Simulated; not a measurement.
# Cl: a listed cell, distorted in several ways, part 2 of 2

Aim: see how energy, forces, stress and gap of Cl answer to further strains and shifts, swapped elements, other functionals. Nothing is relaxed unless a step says so.

DFT PBEsol, scalar-relativistic, plane waves, PAW.

## (10) Changed: mp_grid.shift [0.5, 0.5, 0.5], xc rpbe, chi_scale 0.1, ecutwfc left out

input.yaml

```yaml
crystal:
  lattice:
    - [2.3147876471, -1.6618988235, 0.0]
    - [2.3147876471, 1.6618988235, 0.0]
    - [0.0, 0.0, 6.1282519118]
  atoms:
    - { symbol: F, position: [0.13, 0.87, 0.1] }
    - { symbol: F, position: [0.63, 0.37, 0.4] }
    - { symbol: F, position: [0.87, 0.13, 0.9] }
    - { symbol: F, position: [0.37, 0.63, 0.6] }
kpoints:
  mp_grid: { grid: [10, 10, 6], shift: [0.5, 0.5, 0.5] }
hamiltonian:
  xc: rpbe
scf:
  occupations: { method: gaussian, width: 0.02 }
  initial_density: { chi_scale: 0.1 }
output:
  forces: true
  eigenvalues: true
  stress: true
```

Started as:

```
$ dft run input.yaml --threads 1 --pin off --max-ram 1331MiB --backend cpu --events-out ev --progress --plain --runs-dir out
```

The log of the run:

```text
Warning: RAYON_NUM_THREADS=1 ignored (pool sized by the plan → 1); use --threads N
Engine: dft, x86_64-unknown-linux-gnu
Pseudopotentials: kind: paw
Pseudopotential: F, paw, valence charge 7, recommended cutoff 420 eV (normal), F.paw
Functional definition: RPBE
  parameter kappa = 0.804
  parameter beta = 0.06672455060314922
  exchange = rpbe_x(kappa = kappa, mu = beta*pi^2/3)
  correlation = pbe_c(beta = beta)
Crystal: 4 atoms, lattice volume = 47.150 Å³
Basis set: ecut = 420 eV, 923 PW (Γ), exchange–correlation on 40×40×90 points (8 copies of the dense FFT grid, shifted against one another)
Bands: 18, of which v1, the nominal top of the filled ones, is band 14 counted from 1 (13 counted from 0)
Symmetry: 8 space group operations
Space group: Cmce (ITA 64), of the structure as read, at distance tolerance 3.6e-5 Å
k-points: 90 of 600
Non-local potential: F, projectors of the file, l = 0: 2, l = 1: 2, l = 2: 1
PAW form: soft (Blöchl's): semilocal exchange-correlation on the pseudo side does not see the compensation charge
PAW frozen core: F, regenerated for the run's functional, and the local potential with it (the file was generated under x = pbe(κ = 0.804, μ = 0.2195149727645171), c = pbe(β = 0.06672455060314922))
PAW one-centre angular grid: F, 110 points (default); XC on 64 Gauss nodes
Initial density: superposition of atomic densities (chi_scale 0.1, normalization cell)
Initial wavefunctions: pseudopotential atomic-orbital guess
Functional: x = rpbe, c = pbe(β = 0.06672455060314922)
SCF iter   1: F=—  HF=-3231.849822 eV  |F-HF|=—  |Δ(HF+E_count)|=         —  Δρ=1.91e-1  dr2=3.28e0  ethr=3.10e-3  ⟨swp⟩=3.8  Hψ=6529  notcnv=0
preconditioner: auto → none  [insulator: Δε(μ)=3.216 eV  Ē_g=17.248 eV  σ=0.020 eV  W_gap=1.00  n_scr=8 (ndim 8)  ℏωp=28.6 eV  f_vac=0.070  D(μ)=0.00/eV (n_scr^D=0)  ε∞_Penn≈3.8]
SCF iter   2: F=—  HF=-3230.699134 eV  |F-HF|=—  |Δ(HF+E_count)|=    1.15e0  Δρ=8.59e-2  dr2=5.79e-1  ethr=3.10e-3  ⟨swp⟩=2.0  Hψ=3960  notcnv=0
SCF iter   3: F=—  HF=-3230.494929 eV  |F-HF|=—  |Δ(HF+E_count)|=   2.04e-1  Δρ=7.43e-3  dr2=5.16e-3  ethr=2.07e-3  ⟨swp⟩=3.0  Hψ=2520  notcnv=0
SCF iter   4: F=—  HF=-3230.494918 eV  |F-HF|=—  |Δ(HF+E_count)|=   1.10e-5  Δρ=1.12e-3  dr2=1.31e-4  ethr=1.84e-5  ⟨swp⟩=2.0  Hψ=3600  notcnv=0
SCF iter   5: F=—  HF=-3230.494983 eV  |F-HF|=—  |Δ(HF+E_count)|=   6.58e-5  Δρ=3.39e-4  dr2=2.33e-5  ethr=4.68e-7  ⟨swp⟩=2.0  Hψ=2819  notcnv=0
SCF iter   6: F=—  HF=-3230.495126 eV  |F-HF|=—  |Δ(HF+E_count)|=   1.43e-4  Δρ=4.52e-5  dr2=2.96e-7  ethr=8.31e-8  ⟨swp⟩=2.1  Hψ=2615  notcnv=0
SCF iter   7: F=-3230.495126 eV  HF=-3230.495126 eV  |F-HF|=6.90e-9  |Δ(HF+E_count)|=   9.43e-8  Δρ=5.87e-6  dr2=4.99e-9  ethr=3.57e-10  ⟨swp⟩=5.0  Hψ=6758  notcnv=0
SCF 1 converged in 7 iterations: F = -3230.495126 eV  dr2 = 4.99e-9
SCF converged after 7 iterations
Free energy (F): -3230.495126 eV
Harris-Foulkes:  -3230.495126 eV  (|F-HF|=6.90e-9)
Internal energy: -3230.495126 eV  (E = F + TS)
E sigma→0 (E₀):  -3230.495126 eV
Fermi energy:    -0.478111 eV
--- Per-component energies (eV) ---
  E_band       = -264.204592
  E_kinetic    = 808.549489
  E_local      = -2381.223576  (includes V_loc(G=0)·N_el)
  E_nonlocal   = 289.487063
  E_hartree    = 837.407414
  E_xc         = -315.270517
  E_vxc        = -401.803997  (∫ρ·V_xc dr)
  E_paw        = -801.975978  (= ΣΔE_a)
  E_vpaw       = -254.037020  (= ΣTr[D̂ρ^β])
  E_aug_tail   = 0.007757  (compensation charges beyond the density's cutoff)
  E_ewald      = -1667.385541
  E_core_change = -0.091236  (= ΣΔE_core)
  E_smearing   = -0.000000  (= −TS)
  E_closure    = 0.000000  (closes the sum)
  Σ components = -3230.495126   (vs F -3230.495126, Δ=0.00e0)
--- Forces (eV/Å), atoms counted from 1 ---
  atom   1  F     -0.00000000     1.16221970    -1.39715382
  atom   2  F     -0.00000000     1.16221970     1.39715382
  atom   3  F     -0.00000000    -1.16221970     1.39715382
  atom   4  F     -0.00000000    -1.16221970    -1.39715382
  max |Σ_I F_I| component: 2.22e-16 eV/Å
--- Stress (GPa, compression-positive) ---
       10.002961       0.000000       0.000000
        0.000000       2.071577       0.000000
        0.000000       0.000000      -4.995815
  P = ⅓ Tr σ = 2.3596 GPa (23.596 kbar)
--- Band table (eV; the first three rows and the last of 90) ---
  k-point 0: bands = ["-25.6770", "-25.3337", "-20.8574", "-20.2197", "-7.5607", "-6.7204", "-4.2443", "-4.0357", "-3.7251", "-3.7129", "-2.2581", "-1.9814", "-1.7247", "-1.6571", "0.6507", "1.3098", "10.1058", "13.0855"]
  k-point 1: bands = ["-25.6351", "-25.3843", "-20.7686", "-20.3023", "-7.4694", "-6.8642", "-4.1462", "-4.0100", "-3.7215", "-3.7131", "-2.2617", "-2.0522", "-1.7134", "-1.6642", "0.7252", "1.2066", "10.3658", "12.2710"]
  k-point 2: bands = ["-25.5598", "-25.4682", "-20.6177", "-20.4472", "-7.3004", "-7.0821", "-4.0392", "-3.9954", "-3.7165", "-3.7136", "-2.2358", "-2.1561", "-1.6965", "-1.6783", "0.8636", "1.0392", "10.8482", "11.4999"]
  k-point 89: bands = ["-25.1743", "-25.1176", "-20.4904", "-20.3953", "-7.2425", "-7.1492", "-5.5906", "-5.4087", "-4.4897", "-4.4269", "-2.2523", "-2.1441", "-2.1210", "-1.9154", "0.9272", "1.0069", "16.2899", "16.3767"]
```

Run time: 7.5 s. Hardware: 1 thread of an x86-64 CPU, shared host; peak memory 0.33 GiB.

```csv
run,ending,energy change,pressure (GPa),gap (eV),force (eV/Å),cycles,time
step 9,converged,-,-5.1,2.05,2.26,6,8.4 s
variant,converged,not comparable,2.4,2.24,1.82,7,7.5 s
```

Total energies don't compare across a change of functional; the pressure goes from -5.1 to 2.4 GPa, the gap on the mesh goes from 2.05 to 2.24 eV and the largest force goes from 2.26 to 1.82 eV/Å. The k-point mesh changed too.

## (11) A distortion of lower symmetry

The change: strain xx, yy, zz, yz, xz, xy = +8.9, +2.8, +3.0, +0.0, -0.1, +0.0 %; atoms moved by 0.15 Å root mean square, at most 0.16 Å.

input.yaml

```yaml
crystal:
  lattice:
    - [3.3967752, -2.3019584, -0.002652]
    - [3.3967752, 2.3019584, -0.002652]
    - [-0.007021, 0.0, 8.505735]
  atoms:
    - { symbol: Cl, position: [0.1040750808, 0.8550877673, 0.1052216751] }
    - { symbol: Cl, position: [0.6302015898, 0.4106355621, 0.3947783249] }
    - { symbol: Cl, position: [0.9106355621, 0.1302015898, 0.8947783249] }
    - { symbol: Cl, position: [0.3550877673, 0.6040750808, 0.6052216751] }
basis:
  ecutwfc: 420
kpoints:
  mp_grid: { grid: [8, 8, 4] }
hamiltonian:
  xc: pbesol
scf:
  occupations: { method: gaussian, width: 0.02 }
output:
  forces: true
  stress: true
  eigenvalues: true
  write_density: true
  write_potential: true
  elf: true
  volumetric_format: npy
```

Started as:

```
$ dft run input.yaml --threads 1 --pin off --max-ram 1331MiB --backend cpu --events-out ev --progress --plain --runs-dir out
```

The log of the run (excerpt; [...] marks lines left out):

```text
Warning: RAYON_NUM_THREADS=1 ignored (pool sized by the plan → 1); use --threads N
[...]
[... 3 set-up lines as earlier in the session ...]
[...]
Crystal: 4 atoms, lattice volume = 133.017 Å³
Basis set: ecut = 420 eV, 2593 PW (Γ), exchange–correlation on 60×60×120 points (8 copies of the dense FFT grid, shifted against one another)
Bands: 18, of which v1, the nominal top of the filled ones, is band 14 counted from 1 (13 counted from 0)
Symmetry: 2 space group operations
Space group: Cc (ITA 9), of the structure as read, at distance tolerance 5.1e-5 Å
k-points: 78 of 256 (time reversal used)
[...]
SCF iter   1: F=—  HF=-4242.926166 eV  |F-HF|=—  |Δ(HF+E_count)|=         —  Δρ=2.87e-3  dr2=1.08e-2  ethr=1.77e-3  ⟨swp⟩=6.3  Hψ=7665  notcnv=0
[...]
SCF iter   6: F=-4242.926069 eV  HF=-4242.926069 eV  |F-HF|=1.37e-7  |Δ(HF+E_count)|=   1.54e-6  Δρ=5.24e-6  dr2=3.43e-8  ethr=3.57e-10  ⟨swp⟩=10.7  Hψ=11038  notcnv=0
[...]
SCF converged after 6 iterations
Free energy (F): -4242.926069 eV
[...]
E sigma→0 (E₀):  -4242.926069 eV
Fermi energy:    0.228391 eV
[...]
--- Forces (eV/Å), atoms counted from 1 ---
  atom   1  Cl     0.30142778     0.74522717    -1.13495034
  atom   2  Cl    -0.30142700     0.77486972     1.13494870
  atom   3  Cl    -0.30142700    -0.77486972     1.13494870
  atom   4  Cl     0.30142778    -0.74522717    -1.13495034
[...]
--- Stress (GPa, compression-positive) ---
       -0.270778       0.000000       0.895308
        0.000000      -2.918549       0.000000
        0.895307       0.000000      -6.356647
  P = ⅓ Tr σ = -3.1820 GPa (-31.820 kbar)
--- Band table (eV; the first three rows and the last of 78) ---
  k-point 0: bands = ["-16.5693", "-16.3738", "-13.3263", "-12.8686", "-5.6271", "-4.8998", "-2.9944", "-2.9417", "-2.6744", "-2.6734", "-1.3792", "-1.0766", "-0.8382", "-0.7607", "1.1353", "1.7562", "5.8224", "6.6011"]
[...]
```

Wall time 37 s (1 thread of an x86-64 CPU, shared host); peak memory 0.43 GiB.

Axes a, b and c in the maps are those of this run's conventional cell (a, b, c = 6.794, 4.604, 8.506 Å).

Density in a lattice plane of the grid's cell (edges 6.79 and 8.51 Å, at 0.110 of the third edge), which holds Cl.

Values in e/Å³, 12 rows by 10 columns:
```
0.72 1.73 0.22 0.02 0.01 0.01 0.01 0.01 0.07 0.95
1.56 1.14 0.15 0.01 0.01 0.01 0.01 0.01 0.05 0.62
0.16 0.10 0.03 0.03 0.10 0.16 0.07 0.01 0.01 0.07
0.01 0.01 0.01 0.15 1.16 1.61 0.62 0.05 0.01 0.01
0.01 0.01 0.02 0.22 1.71 0.71 0.93 0.07 0.01 0.01
0.06 0.04 0.02 0.07 0.44 0.78 0.29 0.04 0.01 0.03
0.16 0.10 0.03 0.03 0.17 0.47 0.28 0.05 0.02 0.07
0.10 0.06 0.02 0.02 0.12 0.33 0.21 0.04 0.01 0.05
0.06 0.03 0.01 0.01 0.04 0.07 0.05 0.01 0.01 0.04
0.26 0.10 0.02 0.02 0.08 0.12 0.06 0.02 0.03 0.16
0.37 0.14 0.03 0.03 0.13 0.21 0.08 0.02 0.04 0.23
0.76 0.43 0.07 0.02 0.05 0.07 0.03 0.01 0.04 0.27
```
Columns run along the first of these edges and rows up along the second, over one cell in 10 and 12 even steps from the bottom left corner. Atoms in the plane (fractional): Cl at (0.02, 0.89), Cl at (0.48, 0.61).

ELF in the same plane.

Ten even steps from ' ' (0.00) to '@' (0.92):
```
**##@@@@##::                    ::**%%%%
==++@@@@@@++                  ..++%%@@%%
####@@@@%%==                  ..**@@@@@@
%%%%%%%%++..                    --##@@@@
++++==::      --==++****==::      ::==++
          ..++%%%%%%@@@@@@##--          
          ==%%@@@@%%%%@@@@@@++..        
          ++@@@@@@++--%%@@%%++..        
          ::##@@@@##**%%%%++::          
----::      ::==****##**--..        ..::
####**--      ..::==++==--::..    ..==**
####**==      ..==**######**::    ..++##
++====::      --**%%@@@@%%##--      --==
              ..==**####**==..          
                                        
**++--..          ....          ..--++**
%%##++::      --==++++++--..    ::**%%%%
**++--..    ..++##%%%%%%**::    ::++**##
==--::..      ==##%%%%##++..      ::--==
####**++::    ..--====--..        ..--**
```
Columns run along the first of these edges and rows up along the second, over one cell in 20 and 20 even steps from the bottom left corner. Atoms in the plane (fractional): Cl at (0.02, 0.89), Cl at (0.48, 0.61).

Both are smooth fields of the valence electrons: close to the nuclei they are not physical.

Outside the cores ELF peaks at 0.93 beside Cl, off the lines to its neighbours, 0.8 Å from Cl; 0.71 in the shell around Cl, 0.9 Å from Cl; 0.71 on the Cl–Cl line, 1.0 Å from Cl.

## (12) Summary of results

The summary covers parts 1 to 2.

| step | case | energy (meV/atom) | pressure (GPa) | largest force (eV/Å) | gap on the mesh (eV) |
| --- | --- | --- | --- | --- | --- |
| 2 | functional and cell changed: LDA | n/a | -1.2 | 0.33 | 1.98 |
| 5 | a distortion of lower symmetry | +0.0 | -1.5 | 2.76 | 0.04 |
| 9 | substitution of an element, cell strained: Cl → F | n/a | -5.1 | 2.26 | 2.05 |
| 11 | a distortion of lower symmetry | -401.5 | -3.2 | 1.41 | 1.81 |

Energies are counted from step 5, with the smearing taken to zero. Other atoms or functionals have another zero of energy (n/a). 

In words: Among the distorted cells of the listed formula and level the largest force, 2.76 eV/Å, comes in step 5, shared by 2 atoms. Among the distorted cells of the listed formula and level the gap runs from 0.04 eV to 1.81 eV. Spin polarisation is off in the runs that give these values; a magnetic solution could lie lower.

The gaps are Kohn-Sham values of a semilocal functional, not quasiparticle or optical gaps. Such gaps usually fall short of the measured ones.
